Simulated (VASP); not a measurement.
# TiSi (Cmmm) in VASP: a series of runs, part 3 of 3

VASP 6.6.1.

## Step 5: Relaxation of cell and atoms, PBEsol

INCAR reads:

```
SYSTEM = TiSi
PREC = Accurate
ENCUT = 600
EDIFF = 1E-6
ISMEAR = -1
SIGMA = 0.05
LREAL = .FALSE.
LASPH = .TRUE.
NELM = 60
ALGO = Normal
ISIF = 3
LWAVE = .FALSE.
LCHARG = .FALSE.
GGA = PS
IBRION = 2
NSW = 40
EDIFFG = -0.01
```

KPOINTS reads:

```
Automatic mesh
0
G
  8 8 6
  0 0 0
```

POSCAR reads:

```
TiSi
1.0
    1.8161780000     -2.1176240000      0.0000000000
    1.8161780000      2.1176240000      0.0000000000
    0.0000000000      0.0000000000      3.8039340000
Ti Si
1 1
Direct
    0.5000000000      0.5000000000      0.0000000000
    0.0000000000      0.0000000000      0.5000000000
```

Potentials or basis: VASP PAW PBE potentials, release 64 (Ti_sv, Si).

The run is started by

```bash
$ cat potpaw_PBE.64/Ti_sv/POTCAR potpaw_PBE.64/Si/POTCAR > POTCAR
$ mpirun -np 1 vasp_std > vasp.out
```

OUTCAR:

```text
SYSTEM = TiSi
   PREC = Accurate
   ENCUT = 600
   EDIFF = 1E-6
   ISMEAR = -1
   LREAL = .FALSE.
   LASPH = .TRUE.
   NELM = 60
   ISIF = 3
   GGA = PS
   IBRION = 2
   NSW = 40
   EDIFFG = -0.01

 ion  position               nearest neighbor table
   1  0.500  0.500  0.000-   2 2.63   2 2.63   2 2.63   2 2.63   2 2.85   2 2.85   2 2.85   2 2.85

   2  0.000  0.000  0.500-   1 2.63   1 2.63   1 2.63   1 2.63   1 2.85   1 2.85   1 2.85   1 2.85

  LATTYP: Found a base centered orthorhombic cell.
 ALAT       =     3.6323560000
 B/A-ratio  =     1.1659782246
 C/A-ratio  =     1.0472360088

  Lattice vectors:

 A1 = (   1.8161780000,  -2.1176240000,   0.0000000000)
 A2 = (   1.8161780000,   2.1176240000,   0.0000000000)
 A3 = (   0.0000000000,   0.0000000000,   3.8039340000)

Analysis of symmetry for initial positions (statically):
=====================================================================
 Subroutine PRICEL returns:
 Original cell was already a primitive cell.

 Routine SETGRP: Setting up the symmetry group for a
 base centered orthorhombic supercell.

 Subroutine GETGRP returns: Found  8 space group operations
 (whereof  8 operations were pure point group operations)
 out of a pool of  8 trial point group operations.

The static configuration has the point symmetry D_2h.

Analysis of symmetry for dynamics (positions and initial velocities):
=====================================================================
 Subroutine PRICEL returns:
 Original cell was already a primitive cell.

 Routine SETGRP: Setting up the symmetry group for a
 base centered orthorhombic supercell.

 Subroutine GETGRP returns: Found  8 space group operations
 (whereof  8 operations were pure point group operations)
 out of a pool of  8 trial point group operations.

The dynamic configuration has the point symmetry D_2h.

[... 131 lines left out ...]
  energy-cutoff  :      600.00
  volume of cell :       29.26
 maximum number of plane-waves:      1005
 NGX is ok and might be reduce to    24
   NGX = 11   NGY = 11   NGZ = 15

--------------------------------------- Ionic step        1  -------------------------------------------

 number of electron      16.0000004 magnetization

 Free energy of the ion-electron system (eV)
  ---------------------------------------------------
  ext. energy  EPLUGINS =         0.00000000
  ---------------------------------------------------
  free energy    TOTEN  =       -15.31248101 eV

  energy without entropy =      -15.30119481  energy(sigma->0) =      -15.30683791

------------------------ aborting loop because EDIFF is reached ----------------------------------------

  FORCE on cell =-STRESS in cart. coord.  units (eV):
  Direction    XX          YY          ZZ          XY          YZ          ZX
  --------------------------------------------------------------------------------------
  -------------------------------------------------------------------------------------
  Total       -0.6025713     -1.0159316     -0.6305417      0.0000000      0.0000000      0.0000000
  in kB      -32.9950491    -55.6294561    -34.5266254      0.0000000      0.0000000      0.0000000
  external PRESSURE =     -41.0503768 kB  Pullay stress =       0.0000000 kB
[... 275 lines left out ...]
--------------------------------------- Ionic step        9  -------------------------------------------

 number of electron      16.0000003 magnetization

 Free energy of the ion-electron system (eV)
  ---------------------------------------------------
  ext. energy  EPLUGINS =         0.00000000
  ---------------------------------------------------
  free energy    TOTEN  =       -15.33320038 eV

  energy without entropy =      -15.32483721  energy(sigma->0) =      -15.32901880

 E-fermi :  10.5940     XC(G=0): -12.0073

 val. band max:       10.5936605680   @ k =   0.3750   0.3750   0.1667
 cond. band min:      10.6258794427   @ k =   0.5000   0.2500   0.3333
 fundamental gap:      0.0322188747
 Fermi energy:        10.5939790404

 k-point     1 :       0.0000    0.0000    0.0000
  band No.  band energies     occupation
      1     -45.8885      2.00000
      2     -22.4075      2.00000
      3     -21.9165      2.00000
      4     -21.8263      2.00000
      5      -1.4914      2.00000
      6       7.9191      2.00000
      7       8.5918      2.00000
      8       9.2197      2.00000
      9      12.3835      0.00000
     10      12.8910      0.00000
     11      13.7863      0.00000
     12      16.1542      0.00000
[... 331 lines left out ...]
 k-point    24 :       0.2500    0.0000    0.1667
  band No.  band energies     occupation
      1     -45.8426      2.00000
      2     -22.3722      2.00000
      3     -22.2225      2.00000
      4     -21.8410      2.00000
      5      -0.0154      2.00000
      6       7.0465      2.00000
      7       8.2100      2.00000
      8       9.5231      2.00000
      9      12.5703      0.00000
     10      12.6346      0.00000
     11      12.8548      0.00000
     12      13.6677      0.00000

 [... further k-points ...]
[... 5 lines left out ...]
  --------------------------------------------------------------------------------------
  -------------------------------------------------------------------------------------
  Total        0.0053289      0.0025400     -0.0157838      0.0000000      0.0000000      0.0000000
  in kB        0.3029151      0.1443843     -0.8972060      0.0000000      0.0000000      0.0000000
  external PRESSURE =      -0.1499689 kB  Pullay stress =       0.0000000 kB
[... 17 lines left out ...]
  FREE ENERGIE OF THE ION-ELECTRON SYSTEM (eV)
  ---------------------------------------------------
  free  energy   TOTEN  =       -15.3332003797 eV

  energy  without entropy=      -15.3248372111  energy(sigma->0) =      -15.32901880

 reached required accuracy - stopping structural energy minimisation
```

OSZICAR:

```text
N       E                     dE             d eps       ncg     rms          rms(c)
DAV:   1     0.116930325536E+03    0.11693E+03   -0.92759E+03  2016   0.164E+03
DAV:   2    -0.585222452813E+01   -0.12278E+03   -0.11878E+03  2036   0.376E+02
DAV:   3    -0.164581757344E+02   -0.10606E+02   -0.10287E+02  3728   0.933E+01
[... 78 lines left out ...]
DAV:   3    -0.153331136737E+02    0.37848E-03   -0.17772E-03  2504   0.459E-01    0.422E-02
DAV:   4    -0.153331335237E+02   -0.19850E-04   -0.41777E-04  2508   0.166E-01    0.284E-02
DAV:   5    -0.153331781164E+02   -0.44593E-04   -0.59463E-05  2884   0.565E-02    0.141E-02
DAV:   6    -0.153331985962E+02   -0.20480E-04   -0.51992E-05  3040   0.367E-02    0.848E-03
DAV:   7    -0.153332005594E+02   -0.19632E-05   -0.33314E-06  2100   0.179E-02    0.185E-03
DAV:   8    -0.153332003797E+02    0.17979E-06   -0.24996E-07  1036   0.580E-03
   9 F= -.15333200E+02 E0= -.15329019E+02  d E =-.121269E-03
```

CONTCAR:

```text
TiSi
   1.00000000000000
     1.8184975656672064   -2.0312651802770492    0.0000000000000000
     1.8184975656672064    2.0312651802770492    0.0000000000000000
     0.0000000000000000    0.0000000000000000    3.8152252393353536
  Ti              Si
     1     1
Direct
     0.5000000000000000    0.5000000000000000    0.0000000000000000
     0.0000000000000000    0.0000000000000000    0.5000000000000000

  0.00000000E+00  0.00000000E+00  0.00000000E+00
  0.00000000E+00  0.00000000E+00  0.00000000E+00
```

It took 2.7 min on 1 thread of Intel Xeon Platinum 8259CL at 2.50GHz (Skylake/Cascade Lake), shared host; peak memory 0.18 GiB.

What came out:

* Free energy: -15.3332 eV
* Relaxed volume: 14.09 Å³/atom
* Relaxed cell: a = 2.726 Å, b = 2.726 Å, c = 3.815 Å, α = 90.00°, β = 90.00°, γ = 96.33°
* Space group after relaxing (to 0.05 Å): Cmmm (No. 65)
* Energy gained by relaxing: 10.4 meV/atom
* Ionic steps: 9
* Pressure after relaxing: 0.0 GPa
* Band gap on the k mesh: none (metal or under the smearing width)

Step by step:
| step | energy change (eV) | largest force (eV/Å) | pressure (GPa) | volume (Å³) |
| --- | --- | --- | --- | --- |
| 1 | 0.0000 | 0.0000 | -4.11 | 29.26 |
| 2 | -0.0086 | 0.0000 | 3.40 | 27.70 |
| 3 | -0.0138 | 0.0000 | 0.42 | 28.28 |
| 4 | -0.0181 | 0.0000 | 0.33 | 28.21 |
| 5 | -0.0206 | 0.0000 | 0.41 | 28.12 |
| 6 | -0.0206 | 0.0000 | 0.39 | 28.11 |
| 7 | -0.0206 | 0.0000 | 0.44 | 28.10 |
| 8 | -0.0205 | 0.0000 | -0.54 | 28.29 |
| 9 | -0.0207 | 0.0000 | -0.01 | 28.19 |

Final structure:
```
Ti Si
1.0
     1.81850   -2.03127    0.00000
     1.81850    2.03127    0.00000
     0.00000    0.00000    3.81523
Ti Si
1 1
Cartesian
  1.8185 0.0000 0.0000
  0.0000 0.0000 1.9076
```

Levels at points of the mesh, in eV from the Fermi level:
| k point | band 4 | band 5 | band 6 | band 7 | band 8 | band 9 | band 10 | band 11 | band 12 |
| --- | --- | --- | --- | --- | --- | --- | --- | --- | --- |
| (0.00, 0.00, 0.00) | -32.42 | -12.09 | -2.67 | -2.00 | -1.37 | 1.79 | 2.30 | 3.19 | 5.56 |
| (0.50, 0.00, 0.00) | -32.41 | -7.76 | -6.63 | -3.16 | -0.86 | 1.54 | 2.46 | 4.42 | 4.64 |
| (0.50, 0.50, 0.00) | -32.83 | -5.77 | -3.64 | -1.95 | -1.37 | -1.04 | -0.58 | 2.74 | 3.20 |
| (0.00, 0.00, 0.50) | -32.42 | -10.74 | -6.74 | -1.09 | 0.33 | 0.83 | 1.60 | 3.25 | 6.82 |
| (0.50, 0.00, 0.50) | -32.41 | -8.15 | -5.13 | -2.68 | -1.82 | 1.25 | 1.71 | 2.03 | 3.22 |
| (0.50, 0.50, 0.50) | -32.86 | -4.92 | -4.05 | -3.76 | -2.78 | 2.15 | 2.27 | 2.99 | 4.08 |

Caveat: the PAW data sets were made with another functional, which shifts forces and pressure a little.

## Step 6: For comparison

An earlier run on the cell as given: functional PBEsol; potentials or basis VASP PAW PBE potentials, release 64 (Ti_sv, Si); cutoff 520 eV; k mesh 10 × 10 × 7; occupations fermi-dirac, width 0.05 eV; no spin polarisation.

* Pressure: -4.3 GPa
* Band gap on the k mesh: none (metal or under the smearing width)

## Step 7: Summary

| task | level | potentials or basis | cell | k mesh | cutoff (eV) | smearing | ladder | mesh quality | gap on the mesh (eV) | pressure (GPa) |
| --- | --- | --- | --- | --- | --- | --- | --- | --- | --- | --- |
| single point | PBE | VASP PAW PBE potentials, release 64 (Ti_sv_GW, Si_GW) | as given | 5 × 5 × 4 | 450 | gaussian 0.02 eV | - | coarse | none | -0.4 |
| single point | PBE | VASP PAW PBE potentials, release 64 (Ti_sv_GW, Si_GW) | as given | 6 × 6 × 5 | 450 | gaussian 0.02 eV | - | coarse | none | 0.0 |
| relaxation of cell and atoms | PBEsol | VASP PAW PBE potentials, release 64 (Ti_sv, Si) | relaxed | 8 × 8 × 6 | 600 | fermi-dirac 0.05 eV | gaps | not flagged | none | 0.0 |
| single point | PBEsol | VASP PAW PBE potentials, release 64 (Ti_sv, Si) | as given | 10 × 10 × 7 | 520 | fermi-dirac 0.05 eV | free | not flagged | none | -4.3 |

Alike in all rows: no spin polarisation.

Caveats: some runs use coarse meshes; the cutoff is under 1.25 times the usual one of these potentials, so pressure, stress and relaxed cells hold a basis-set (Pulay) error (some runs); the PAW data sets were made with another functional, which shifts forces and pressure a little (some runs).

Absolute energies hang on the potentials; compare differences alone.
